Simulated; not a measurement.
# HfCo: a single-point run

Aim: a sound single-point run of HfCo. The structure is shown as the input types it.

Program: an electronic-structure code. Level of theory: DFT, PBE, PAW with the program's default frozen-core files, scalar-relativistic. These are calculated values, not measurements.

### 1 The structure to begin with

Symmetry: Cmcm, No. 63, orthorhombic system. Conventional cell: a = 3.166 Å, b = 9.398 Å, c = 4.180 Å, α = 90.00°, β = 90.00°, γ = 90.00°. Around Hf (site symmetry m2m) lie 7 Co at 2.58 to 2.67 Å. Around Co (site symmetry m2m) lie 7 Hf at 2.58 to 2.67 Å and 2 Co at 2.63 Å.

Coordinates:

```cif
data_structure
_symmetry_space_group_name_H-M 'P 1'
_symmetry_Int_Tables_number 1
_cell_length_a 4.9583
_cell_length_b 4.9583
_cell_length_c 4.1800
_cell_angle_alpha 90.000
_cell_angle_beta 90.000
_cell_angle_gamma 142.763
_cell_volume 62.18
loop_
_atom_site_label
_atom_site_type_symbol
_atom_site_fract_x
_atom_site_fract_y
_atom_site_fract_z
_atom_site_occupancy
Hf1 Hf 0.85948 0.14052 0.75000 1
Hf2 Hf 0.14052 0.85948 0.25000 1
Co1 Co 0.58483 0.41517 0.75000 1
Co2 Co 0.41517 0.58483 0.25000 1
```

### 2 Running it

Input file input.yaml:

```yaml
crystal:
  lattice:
    - [1.58300207, -4.69879556, 0.0]
    - [1.58300207, 4.69879556, 0.0]
    - [0.0, 0.0, 4.17999741]
  atoms:
    - { symbol: Hf, position: [0.85948194, 0.14051806, 0.75] }
    - { symbol: Hf, position: [0.14051806, 0.85948194, 0.25] }
    - { symbol: Co, position: [0.58482754, 0.41517246, 0.75] }
    - { symbol: Co, position: [0.41517246, 0.58482754, 0.25] }
kpoints:
  mp_grid: { grid: [10, 9, 8] }
scf:
  occupations: { method: fermi_dirac, width: 0.03 }
  lower_state_search: "off"
  max_iter: 75
hamiltonian:
  xc: pbe
  pseudopotentials: { kind: paw }
output:
  forces: true
  stress: true
  eigenvalues: true
```

On the command line:

```bash
$ dft run input.yaml --threads 2 --pin off --max-ram 6144MiB --backend cpu --events-out ev --progress --plain --runs-dir out
```

**Question.** How will this run end, and is anything wrong with its input?

This run ends as converged, with warnings (symmetry narrowed by mesh). Its log warns: «crystal.symmetry: narrowed to the stabiliser of the k-point mesh — unitary ops 8 → 4; excluded 4 operations that carry a point of the 10×9×8 mesh (shift [0, 0 ...»

Look at the input: kpoints.mp_grid.grid is [10, 9, 8]. The mesh doesn't respect the lattice's symmetry: fewer operations survive, and spurious anisotropy appears.

The test: set kpoints.mp_grid.grid to [10, 10, 7].

Of two timed runs behind this (inputs of 4 atoms), the shorter needed 11 s of wall time and the longer 19 s, on 2 threads of Arm Neoverse V2. The hosts were shared with other jobs. The program was a development build.
